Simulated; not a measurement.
Runs of the program on NiPS3. Symmetry: C2/m, No. 12, monoclinic system. Conventional cell: a = 5.820 Å, b = 10.084 Å, c = 6.896 Å, α = 90.00°, β = 106.22°, γ = 90.00°. Ni (site symmetry 2) has 6 S at 2.43 to 2.44 Å as nearest neighbours. S (site symmetry 1) has 1 P at 2.06 Å as nearest neighbours. S (site symmetry m) has 1 P at 2.06 Å as nearest neighbours. P (site symmetry m) has 3 S at 2.06 Å and 1 P at 2.18 Å as nearest neighbours. The cell is a database's computed one.

```tsv
spin	fixed moment (μB)	pressure (GPa)	moment (μB)	largest force (eV/Å)
collinear, ferromagnetic start	4.0	-2.5	4.00	0.29
collinear, ferromagnetic start	3.0	(b)	3.00	0.35
collinear, ferromagnetic start	2.5	-3.5	2.50	0.41
collinear, program default start	0.0	-4.5	0.00	0.58
collinear, ferromagnetic start	1.5	-4.1	1.50	0.51
collinear, ferromagnetic start	1.0	-4.3	1.00	0.55
collinear, ferromagnetic start	0.5	-4.5	0.50	(a)
collinear, ferromagnetic start	2.0	-3.8	2.00	0.46
```

Alike in all rows: task single point; level PBEsol; potentials or basis built-in PAW; cell as given; k mesh 5 × 5 × 4; cutoff (eV) 420; smearing fermi-dirac 0.05 eV.

Question: Fill in the values left out.

Answer: (a) 0.57; (b) -3.2.

Caveats: this functional lacks dispersion, which binds the layers, so the pressure and a relaxed spacing across them are unreliable; the total moment is fixed, so each spin has its own Fermi level; the PAW data sets come from PBE, with cores solved anew for the run's functional, which leaves a small shift of forces and pressure; the thresholds are loose for stress.

Time and hardware: 8 timed runs behind this (PBEsol single point; inputs of 10 atoms) took 10 to 27 s of wall time each (median 21 s), on 4 threads of Arm Neoverse V1. Launch command: `dft run input.yaml --threads 4 --pin off --max-ram 11264MiB --backend cpu --events-out ev --progress --plain --runs-dir out`. The hosts were shared with other jobs. The program was a development build.
